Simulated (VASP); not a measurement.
# SiC (Moissanite 3C) (F-43m) in VASP: notebook, part 6 of 8

VASP 6.6.1.

### 75 Equation of state, r2SCAN, 10.04 Å³/atom

INCAR

```
PREC = Accurate
ENCUT = 460
EDIFF = 1E-7
ISMEAR = 0
SIGMA = 0.05
LREAL = F
LASPH = T
NELM = 100
ALGO = Normal
ISIF = 2
LWAVE = F
LCHARG = F
METAGGA = R2SCAN
LMIXTAU = T
ADDGRID = T
```

KPOINTS

```
Automatic mesh
0
Gamma
  6 6 6
```

POSCAR

```
SiC
1.0
    0.0000000000      2.1569883941      2.1569883941
    2.1569883941      0.0000000000      2.1569883941
    2.1569883941      2.1569883941      0.0000000000
Si C
1 1
Direct
    0.0000000000      0.0000000000      0.0000000000
    0.7500000000      0.7500000000      0.7500000000
```

Potentials or basis: VASP PAW PBE potentials, release 64 (Si, C).

The run is started by

```sh
$ cat potpaw_PBE.64/Si/POTCAR potpaw_PBE.64/C/POTCAR > POTCAR
$ mpirun -np 1 vasp_std > vasp.out
```

Run time: 10 s. Hardware: 1 thread of Intel Xeon 6975P-C (Granite Rapids), shared host; peak memory 0.17 GiB.

The run converged, but some of its settings lie outside the range that counts as converged, so its numbers aren't taken as properties of the crystal.

What came out:

| Quantity | Value |
| --- | --- |
| Free energy | -19.3073 eV |
| Pressure | 6.8 GPa |
| Band gap on the k mesh | 1.70 eV, indirect (least direct gap 5.09 eV) |

Caveat: the k mesh is coarse (spacing up to 0.42 Å⁻¹), so the values aren't converged; the cutoff is under 1.25 times the usual one of these potentials, so pressure, stress and relaxed cells hold a basis-set (Pulay) error; the PAW data sets were made with another functional, which shifts forces and pressure a little.

### 76 Equation of state, r2SCAN, 10.66 Å³/atom

INCAR is that of step 75.

KPOINTS is that of step 75.

POSCAR

```
SiC
1.0
    0.0000000000      2.2005756606      2.2005756606
    2.2005756606      0.0000000000      2.2005756606
    2.2005756606      2.2005756606      0.0000000000
Si C
1 1
Direct
    0.0000000000      0.0000000000      0.0000000000
    0.7500000000      0.7500000000      0.7500000000
```

The run is started by

```sh
$ cat potpaw_PBE.64/Si/POTCAR potpaw_PBE.64/C/POTCAR > POTCAR
$ mpirun -np 1 vasp_std > vasp.out
```

Wall time 10 s (1 thread of Intel Xeon 6975P-C (Granite Rapids), shared host); peak memory 0.17 GiB.

The run converged, but some of its settings lie outside the range that counts as converged, so its numbers aren't taken as properties of the crystal.

What came out:

- Free energy: -19.3059 eV
- Pressure: -6.7 GPa
- Band gap on the k mesh: 1.74 eV, indirect (least direct gap 5.02 eV)

Caveat: the cutoff is under 1.25 times the usual one of these potentials, so pressure, stress and relaxed cells hold a basis-set (Pulay) error; the PAW data sets were made with another functional, which shifts forces and pressure a little.

### 77 Equation of state, r2SCAN, 10.04 Å³/atom

Changes to INCAR since step 76:

```diff
@@ -6,3 +6,3 @@
 LREAL = F
-LASPH = T
+LASPH = F
 NELM = 100
@@ -14,2 +14,2 @@
 LMIXTAU = T
-ADDGRID = T
+ADDGRID = F
```

KPOINTS is that of step 76.

POSCAR

```
SiC
1.0
    0.0000000000      2.1569883941      2.1569883941
    2.1569883941      0.0000000000      2.1569883941
    2.1569883941      2.1569883941      0.0000000000
Si C
1 1
Direct
    0.0000000000      0.0000000000      0.0000000000
    0.7500000000      0.7500000000      0.7500000000
```

The run is started by

```sh
$ cat potpaw_PBE.64/Si/POTCAR potpaw_PBE.64/C/POTCAR > POTCAR
$ mpirun -np 1 vasp_std > vasp.out
```

It took 6.6 s on 1 thread of Intel Xeon 6975P-C (Granite Rapids), shared host; peak memory 0.13 GiB.

These settings aren't checked as converged: the numbers below hold their error.

What came out:

* Free energy: -19.3073 eV
* Pressure: 6.8 GPa
* Band gap on the k mesh: 1.70 eV, indirect (least direct gap 5.09 eV)

Caveat: the k mesh is coarse (spacing up to 0.42 Å⁻¹), so the values aren't converged; the cutoff is under 1.25 times the usual one of these potentials, so pressure, stress and relaxed cells hold a basis-set (Pulay) error; the PAW data sets were made with another functional, which shifts forces and pressure a little.

### 78 Equation of state, r2SCAN, 10.66 Å³/atom

INCAR is that of step 77.

KPOINTS is that of step 77.

POSCAR

```
SiC
1.0
    0.0000000000      2.2005756606      2.2005756606
    2.2005756606      0.0000000000      2.2005756606
    2.2005756606      2.2005756606      0.0000000000
Si C
1 1
Direct
    0.0000000000      0.0000000000      0.0000000000
    0.7500000000      0.7500000000      0.7500000000
```

Potentials or basis: VASP PAW PBE potentials, release 64 (Si, C).

The run is started by

```sh
$ cat potpaw_PBE.64/Si/POTCAR potpaw_PBE.64/C/POTCAR > POTCAR
$ mpirun -np 1 vasp_std > vasp.out
```

Run time: 6.9 s. Hardware: 1 thread of Intel Xeon 6975P-C (Granite Rapids), shared host; peak memory 0.13 GiB.

The run converged, but some of its settings lie outside the range that counts as converged, so its numbers aren't taken as properties of the crystal.

Results:

```
Free energy            : -19.3059 eV
Pressure               : -6.7 GPa
Band gap on the k mesh : 1.74 eV, indirect (least direct gap 5.02 eV)
```

Caveat: the cutoff is under 1.25 times the usual one of these potentials, so pressure, stress and relaxed cells hold a basis-set (Pulay) error; the PAW data sets were made with another functional, which shifts forces and pressure a little.

### 79 Equation of state, r2SCAN, 10.04 Å³/atom

INCAR

```
PREC = Normal
ENCUT = 460
EDIFF = 1E-4
ISMEAR = 0
SIGMA = 0.05
LREAL = Auto
LASPH = T
NELM = 100
ALGO = Normal
ISIF = 2
LWAVE = F
LCHARG = F
METAGGA = R2SCAN
LMIXTAU = T
ADDGRID = F
```

KPOINTS is that of step 78.

POSCAR

```
SiC
1.0
    0.0000000000      2.1569883941      2.1569883941
    2.1569883941      0.0000000000      2.1569883941
    2.1569883941      2.1569883941      0.0000000000
Si C
1 1
Direct
    0.0000000000      0.0000000000      0.0000000000
    0.7500000000      0.7500000000      0.7500000000
```

The run is started by

```sh
$ cat potpaw_PBE.64/Si/POTCAR potpaw_PBE.64/C/POTCAR > POTCAR
$ mpirun -np 1 vasp_std > vasp.out
```

Wall time 4.2 s (1 thread of Intel Xeon 6975P-C (Granite Rapids), shared host); peak memory 0.11 GiB.

The run converged, but some of its settings lie outside the range that counts as converged, so its numbers aren't taken as properties of the crystal.

Results:

```
Free energy            : -19.3087 eV
Pressure               : 6.6 GPa
Band gap on the k mesh : 1.70 eV, indirect (least direct gap 5.10 eV)
```

Caveat: the k mesh is coarse (spacing up to 0.42 Å⁻¹), so the values aren't converged; the cutoff is under 1.25 times the usual one of these potentials, so pressure, stress and relaxed cells hold a basis-set (Pulay) error; the PAW data sets were made with another functional, which shifts forces and pressure a little.

### 80 Equation of state, r2SCAN, 10.66 Å³/atom

INCAR is that of step 79.

KPOINTS is that of step 79.

POSCAR

```
SiC
1.0
    0.0000000000      2.2005756606      2.2005756606
    2.2005756606      0.0000000000      2.2005756606
    2.2005756606      2.2005756606      0.0000000000
Si C
1 1
Direct
    0.0000000000      0.0000000000      0.0000000000
    0.7500000000      0.7500000000      0.7500000000
```

The run is started by

```sh
$ cat potpaw_PBE.64/Si/POTCAR potpaw_PBE.64/C/POTCAR > POTCAR
$ mpirun -np 1 vasp_std > vasp.out
```

Wall time 4.3 s (1 thread of Intel Xeon 6975P-C (Granite Rapids), shared host); peak memory 0.11 GiB.

These settings aren't checked as converged: the numbers below hold their error.

What came out:

```
Free energy            : -19.3072 eV
Pressure               : -6.7 GPa
Band gap on the k mesh : 1.74 eV, indirect (least direct gap 5.02 eV)
```

Caveat: the cutoff is under 1.25 times the usual one of these potentials, so pressure, stress and relaxed cells hold a basis-set (Pulay) error; the PAW data sets were made with another functional, which shifts forces and pressure a little.

### 81 Equation of state, r2SCAN, 10.04 Å³/atom

INCAR

```
PREC = Accurate
ENCUT = 520
EDIFF = 1E-7
ISMEAR = 0
SIGMA = 0.05
LREAL = F
LASPH = T
NELM = 100
ALGO = Normal
ISIF = 2
LWAVE = F
LCHARG = F
METAGGA = R2SCAN
LMIXTAU = T
ADDGRID = F
```

KPOINTS is that of step 80.

POSCAR

```
SiC
1.0
    0.0000000000      2.1569883941      2.1569883941
    2.1569883941      0.0000000000      2.1569883941
    2.1569883941      2.1569883941      0.0000000000
Si C
1 1
Direct
    0.0000000000      0.0000000000      0.0000000000
    0.7500000000      0.7500000000      0.7500000000
```

Potentials or basis: VASP PAW PBE potentials, release 64 (Si, C).

The run is started by

```sh
$ cat potpaw_PBE.64/Si/POTCAR potpaw_PBE.64/C/POTCAR > POTCAR
$ mpirun -np 1 vasp_std > vasp.out
```

It took 9.8 s on 1 thread of Intel Xeon 6975P-C (Granite Rapids), shared host; peak memory 0.13 GiB.

These settings aren't checked as converged: the numbers below hold their error.

What came out:

- Free energy: -19.3049 eV
- Pressure: 6.9 GPa
- Band gap on the k mesh: 1.70 eV, indirect (least direct gap 5.09 eV)

Caveat: the k mesh is coarse (spacing up to 0.42 Å⁻¹), so the values aren't converged; the PAW data sets were made with another functional, which shifts forces and pressure a little.

### 82 Equation of state, r2SCAN, 10.66 Å³/atom

INCAR is that of step 81.

KPOINTS is that of step 81.

POSCAR

```
SiC
1.0
    0.0000000000      2.2005756606      2.2005756606
    2.2005756606      0.0000000000      2.2005756606
    2.2005756606      2.2005756606      0.0000000000
Si C
1 1
Direct
    0.0000000000      0.0000000000      0.0000000000
    0.7500000000      0.7500000000      0.7500000000
```

The run is started by

```sh
$ cat potpaw_PBE.64/Si/POTCAR potpaw_PBE.64/C/POTCAR > POTCAR
$ mpirun -np 1 vasp_std > vasp.out
```

Run time: 9.9 s. Hardware: 1 thread of Intel Xeon 6975P-C (Granite Rapids), shared host; peak memory 0.13 GiB.

These settings aren't checked as converged: the numbers below hold their error.

Results:

```
Free energy            : -19.3034 eV
Pressure               : -6.7 GPa
Band gap on the k mesh : 1.74 eV, indirect (least direct gap 5.02 eV)
```

Caveat: the PAW data sets were made with another functional, which shifts forces and pressure a little.

### 83 Equation of state, r2SCAN, 10.04 Å³/atom

Changes to INCAR since step 82:

```diff
@@ -1,3 +1,3 @@
 PREC = Accurate
-ENCUT = 520
+ENCUT = 340
 EDIFF = 1E-7
```

KPOINTS

```
Automatic mesh
0
Gamma
  8 8 8
```

POSCAR

```
SiC
1.0
    0.0000000000      2.1569883941      2.1569883941
    2.1569883941      0.0000000000      2.1569883941
    2.1569883941      2.1569883941      0.0000000000
Si C
1 1
Direct
    0.0000000000      0.0000000000      0.0000000000
    0.7500000000      0.7500000000      0.7500000000
```

The run is started by

```sh
$ cat potpaw_PBE.64/Si/POTCAR potpaw_PBE.64/C/POTCAR > POTCAR
$ mpirun -np 1 vasp_std > vasp.out
```

Run time: 11 s. Hardware: 1 thread of Intel Xeon 6975P-C (Granite Rapids), shared host; peak memory 0.11 GiB.

The run converged, but a check on its numbers failed (symmetry, net force, bounds or a known fault of this set-up), so they aren't taken as properties of the crystal.

Caveat: the cutoff lies under the usual one of these potentials, so the numbers hold a large basis-set error; the PAW data sets were made with another functional, which shifts forces and pressure a little.

### 84 Equation of state, r2SCAN, 10.66 Å³/atom

INCAR is that of step 83.

KPOINTS is that of step 83.

POSCAR

```
SiC
1.0
    0.0000000000      2.2005756606      2.2005756606
    2.2005756606      0.0000000000      2.2005756606
    2.2005756606      2.2005756606      0.0000000000
Si C
1 1
Direct
    0.0000000000      0.0000000000      0.0000000000
    0.7500000000      0.7500000000      0.7500000000
```

Potentials or basis: VASP PAW PBE potentials, release 64 (Si, C).

The run is started by

```sh
$ cat potpaw_PBE.64/Si/POTCAR potpaw_PBE.64/C/POTCAR > POTCAR
$ mpirun -np 1 vasp_std > vasp.out
```

Wall time 12 s (1 thread of Intel Xeon 6975P-C (Granite Rapids), shared host); peak memory 0.12 GiB.

The run converged, but a check on its numbers failed (symmetry, net force, bounds or a known fault of this set-up), so they aren't taken as properties of the crystal.

Caveat: the cutoff lies under the usual one of these potentials, so the numbers hold a large basis-set error; the PAW data sets were made with another functional, which shifts forces and pressure a little.

### 85 Equation of state, r2SCAN, 10.04 Å³/atom

Changes to INCAR since step 84:

```diff
@@ -1,3 +1,3 @@
 PREC = Accurate
-ENCUT = 340
+ENCUT = 650
 EDIFF = 1E-7
```

KPOINTS

```
Automatic mesh
0
Gamma
  6 6 6
```

POSCAR

```
SiC
1.0
    0.0000000000      2.1569883941      2.1569883941
    2.1569883941      0.0000000000      2.1569883941
    2.1569883941      2.1569883941      0.0000000000
Si C
1 1
Direct
    0.0000000000      0.0000000000      0.0000000000
    0.7500000000      0.7500000000      0.7500000000
```

The run is started by

```sh
$ cat potpaw_PBE.64/Si/POTCAR potpaw_PBE.64/C/POTCAR > POTCAR
$ mpirun -np 1 vasp_std > vasp.out
```

Wall time 15 s (1 thread of Intel Xeon 6975P-C (Granite Rapids), shared host); peak memory 0.15 GiB.

The run converged, but some of its settings lie outside the range that counts as converged, so its numbers aren't taken as properties of the crystal.

What came out:

| Property | Result |
| --- | --- |
| Free energy | -19.3092 eV |
| Pressure | 6.6 GPa |
| Band gap on the k mesh | 1.70 eV, indirect (least direct gap 5.10 eV) |

Caveat: the k mesh is coarse (spacing up to 0.42 Å⁻¹), so the values aren't converged; the PAW data sets were made with another functional, which shifts forces and pressure a little.

### 86 Equation of state, r2SCAN, 10.66 Å³/atom

INCAR is that of step 85.

KPOINTS is that of step 85.

POSCAR

```
SiC
1.0
    0.0000000000      2.2005756606      2.2005756606
    2.2005756606      0.0000000000      2.2005756606
    2.2005756606      2.2005756606      0.0000000000
Si C
1 1
Direct
    0.0000000000      0.0000000000      0.0000000000
    0.7500000000      0.7500000000      0.7500000000
```

The run is started by

```sh
$ cat potpaw_PBE.64/Si/POTCAR potpaw_PBE.64/C/POTCAR > POTCAR
$ mpirun -np 1 vasp_std > vasp.out
```

Wall time 16 s (1 thread of Intel Xeon 6975P-C (Granite Rapids), shared host); peak memory 0.15 GiB.

The run converged, but some of its settings lie outside the range that counts as converged, so its numbers aren't taken as properties of the crystal.

Results:

| Property | Result |
| --- | --- |
| Free energy | -19.3074 eV |
| Pressure | -6.9 GPa |
| Band gap on the k mesh | 1.74 eV, indirect (least direct gap 5.02 eV) |

Caveat: the PAW data sets were made with another functional, which shifts forces and pressure a little.

### 87 Equation of state, r2SCAN, 10.04 Å³/atom

Changes to INCAR since step 86:

```diff
@@ -1,3 +1,3 @@
 PREC = Accurate
-ENCUT = 650
+ENCUT = 400
 EDIFF = 1E-7
```

KPOINTS

```
Automatic mesh
0
Gamma
  8 8 8
```

POSCAR

```
SiC
1.0
    0.0000000000      2.1569883941      2.1569883941
    2.1569883941      0.0000000000      2.1569883941
    2.1569883941      2.1569883941      0.0000000000
Si C
1 1
Direct
    0.0000000000      0.0000000000      0.0000000000
    0.7500000000      0.7500000000      0.7500000000
```

Potentials or basis: VASP PAW PBE potentials, release 64 (Si, C).

The run is started by

```sh
$ cat potpaw_PBE.64/Si/POTCAR potpaw_PBE.64/C/POTCAR > POTCAR
$ mpirun -np 1 vasp_std > vasp.out
```

It took 13 s on 1 thread of Intel Xeon 6975P-C (Granite Rapids), shared host; peak memory 0.12 GiB.

The run converged, but some of its settings lie outside the range that counts as converged, so its numbers aren't taken as properties of the crystal.

Results:

```
Free energy            : -19.3223 eV
Band gap on the k mesh : 1.70 eV, indirect (least direct gap 5.10 eV)
```

Caveat: the cutoff is under 1.25 times the usual one of these potentials, so pressure, stress and relaxed cells hold a basis-set (Pulay) error; the PAW data sets were made with another functional, which shifts forces and pressure a little.

### 88 Equation of state, r2SCAN, 10.66 Å³/atom

INCAR is that of step 87.

KPOINTS is that of step 87.

POSCAR

```
SiC
1.0
    0.0000000000      2.2005756606      2.2005756606
    2.2005756606      0.0000000000      2.2005756606
    2.2005756606      2.2005756606      0.0000000000
Si C
1 1
Direct
    0.0000000000      0.0000000000      0.0000000000
    0.7500000000      0.7500000000      0.7500000000
```

The run is started by

```sh
$ cat potpaw_PBE.64/Si/POTCAR potpaw_PBE.64/C/POTCAR > POTCAR
$ mpirun -np 1 vasp_std > vasp.out
```

It took 12 s on 1 thread of Intel Xeon 6975P-C (Granite Rapids), shared host; peak memory 0.12 GiB.

These settings aren't checked as converged: the numbers below hold their error.

What came out:

```
Free energy            : -19.3204 eV
Band gap on the k mesh : 1.74 eV, indirect (least direct gap 5.02 eV)
```

Caveat: the cutoff is under 1.25 times the usual one of these potentials, so pressure, stress and relaxed cells hold a basis-set (Pulay) error; the PAW data sets were made with another functional, which shifts forces and pressure a little.

### 89 Equation of state, r2SCAN, 10.04 Å³/atom

Changes to INCAR since step 88:

```diff
@@ -1,3 +1,3 @@
 PREC = Accurate
-ENCUT = 400
+ENCUT = 220
 EDIFF = 1E-7
```

KPOINTS

```
Automatic mesh
0
Gamma
  11 11 11
```

POSCAR

```
SiC
1.0
    0.0000000000      2.1569883941      2.1569883941
    2.1569883941      0.0000000000      2.1569883941
    2.1569883941      2.1569883941      0.0000000000
Si C
1 1
Direct
    0.0000000000      0.0000000000      0.0000000000
    0.7500000000      0.7500000000      0.7500000000
```

The run is started by

```sh
$ cat potpaw_PBE.64/Si/POTCAR potpaw_PBE.64/C/POTCAR > POTCAR
$ mpirun -np 1 vasp_std > vasp.out
```

Run time: 8.2 s. Hardware: 1 thread of Intel Xeon 6975P-C (Granite Rapids), shared host; peak memory 0.11 GiB.

The run converged, but a check on its numbers failed (symmetry, net force, bounds or a known fault of this set-up), so they aren't taken as properties of the crystal.

Caveat: the cutoff lies under the usual one of these potentials, so the numbers hold a large basis-set error; the PAW data sets were made with another functional, which shifts forces and pressure a little; an odd mesh through Γ misses points on the zone boundary, where band edges often lie.

### 90 Equation of state, r2SCAN, 10.66 Å³/atom

INCAR is that of step 89.

KPOINTS is that of step 89.

POSCAR

```
SiC
1.0
    0.0000000000      2.2005756606      2.2005756606
    2.2005756606      0.0000000000      2.2005756606
    2.2005756606      2.2005756606      0.0000000000
Si C
1 1
Direct
    0.0000000000      0.0000000000      0.0000000000
    0.7500000000      0.7500000000      0.7500000000
```

Potentials or basis: VASP PAW PBE potentials, release 64 (Si, C).

The run is started by

```sh
$ cat potpaw_PBE.64/Si/POTCAR potpaw_PBE.64/C/POTCAR > POTCAR
$ mpirun -np 1 vasp_std > vasp.out
```

It took 8.2 s on 1 thread of Intel Xeon 6975P-C (Granite Rapids), shared host; peak memory 0.11 GiB.

The run converged, but a check on its numbers failed (symmetry, net force, bounds or a known fault of this set-up), so they aren't taken as properties of the crystal.

Caveat: the cutoff lies under the usual one of these potentials, so the numbers hold a large basis-set error; the PAW data sets were made with another functional, which shifts forces and pressure a little; an odd mesh through Γ misses points on the zone boundary, where band edges often lie.

### 91 Equation of state, r2SCAN, 10.04 Å³/atom

Changes to INCAR since step 90:

```diff
@@ -1,3 +1,3 @@
 PREC = Accurate
-ENCUT = 220
+ENCUT = 460
 EDIFF = 1E-7
```

KPOINTS

```
Automatic mesh
0
Gamma
  8 8 8
```

POSCAR

```
SiC
1.0
    0.0000000000      2.1569883941      2.1569883941
    2.1569883941      0.0000000000      2.1569883941
    2.1569883941      2.1569883941      0.0000000000
Si C
1 1
Direct
    0.0000000000      0.0000000000      0.0000000000
    0.7500000000      0.7500000000      0.7500000000
```

The run is started by

```sh
$ cat potpaw_PBE.64/Si/POTCAR potpaw_PBE.64/C/POTCAR > POTCAR
$ mpirun -np 1 vasp_std > vasp.out
```

It took 12 s on 1 thread of Intel Xeon 6975P-C (Granite Rapids), shared host; peak memory 0.13 GiB.

The run converged, but some of its settings lie outside the range that counts as converged, so its numbers aren't taken as properties of the crystal.

What came out:

| Item | Value |
| --- | --- |
| Free energy | -19.3161 eV |
| Pressure | 6.8 GPa |
| Band gap on the k mesh | 1.70 eV, indirect (least direct gap 5.10 eV) |

Caveat: the cutoff is under 1.25 times the usual one of these potentials, so pressure, stress and relaxed cells hold a basis-set (Pulay) error; the PAW data sets were made with another functional, which shifts forces and pressure a little.

### 92 Equation of state, r2SCAN, 10.66 Å³/atom

INCAR is that of step 91.

KPOINTS is that of step 91.

POSCAR

```
SiC
1.0
    0.0000000000      2.2005756606      2.2005756606
    2.2005756606      0.0000000000      2.2005756606
    2.2005756606      2.2005756606      0.0000000000
Si C
1 1
Direct
    0.0000000000      0.0000000000      0.0000000000
    0.7500000000      0.7500000000      0.7500000000
```

The run is started by

```sh
$ cat potpaw_PBE.64/Si/POTCAR potpaw_PBE.64/C/POTCAR > POTCAR
$ mpirun -np 1 vasp_std > vasp.out
```

It took 12 s on 1 thread of Intel Xeon 6975P-C (Granite Rapids), shared host; peak memory 0.13 GiB.

The run converged, but some of its settings lie outside the range that counts as converged, so its numbers aren't taken as properties of the crystal.

What came out:

- Free energy: -19.3145 eV
- Pressure: -6.8 GPa
- Band gap on the k mesh: 1.74 eV, indirect (least direct gap 5.02 eV)

Caveat: the cutoff is under 1.25 times the usual one of these potentials, so pressure, stress and relaxed cells hold a basis-set (Pulay) error; the PAW data sets were made with another functional, which shifts forces and pressure a little.

(Part 6 of 8 ends here.)
